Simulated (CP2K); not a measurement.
# MnO under changes of volume

One of the cells (10.999 Å³/atom); the others are scaled copies at fixed shape and fractional positions:

```
CELL_PARAMETERS angstrom
3.14508 0.00000 0.00000
1.57254 2.72372 0.00000
1.57254 0.90791 2.56795
ATOMIC_POSITIONS crystal
Mn 0.00000 0.00000 0.00000
O 0.50000 0.50000 0.50000
```

The cell is a database's computed one.

* Program: CP2K 2026.2
* Functional: LDA
* Potentials or basis: GTH_POTENTIALS Mn GTH-PADE-q15, O GTH-PADE-q6; TZVP-MOLOPT-SR-GTH, TZVP-MOLOPT-PBE-GTH basis
* Density cutoff: 8163 eV
* k mesh: 10 × 10 × 10
* Occupations: fermi-dirac, width 0.05 eV
* Spin: collinear spin, ferromagnetic start
* Starting moments: [4.0, 0.0] μB

```csv
volume (Å³/atom),energy over the lowest point (meV/atom),pressure (GPa),moment (μB per cell)
10.339,0.00,-10.1,4.59
10.559,15.15,-11.8,4.66
10.779,?,?,?
10.999,50.04,-14.8,4.79
11.219,71.67,-16.8,4.81
11.439,95.89,-18.3,4.85
11.659,121.66,-19.4,4.89
```

Problem. What does the run at 10.779 Å³/atom give?

Solution. Energy over the lowest point 31.69 meV/atom; pressure -13.0 GPa; moment 4.75 μB per cell.

Worked out: A Birch-Murnaghan fit of order 3 (a polynomial in V^(-2/3)) to the other rows has no minimum within the range. It gives 31.52 meV/atom at 10.779 Å³/atom, against the run's 31.69, and -dE/dV = -12.9 GPa, against -13.0. A parabola through the other rows of the moment, of slope 0.261 μB per Å³/atom there, gives 4.72 μB, against the run's 4.75.

Energies are extrapolated to zero smearing.

Caveats: the basis of atomic orbitals isn't converged, which shifts pressures, moduli and gaps; a cell with one magnetic atom can't hold antiferromagnetic order, which such compounds often take.

Timing: 7 timed runs behind this (LDA single point; inputs of 2 atoms) needed 76 s to 2.7 min of wall time each (median 87 s), on one thread of Arm Neoverse V2. Launch command: `OMP_NUM_THREADS=1 cp2k.psmp -i mno_eos.inp -o mno_eos.out`. The hosts were shared with other jobs.
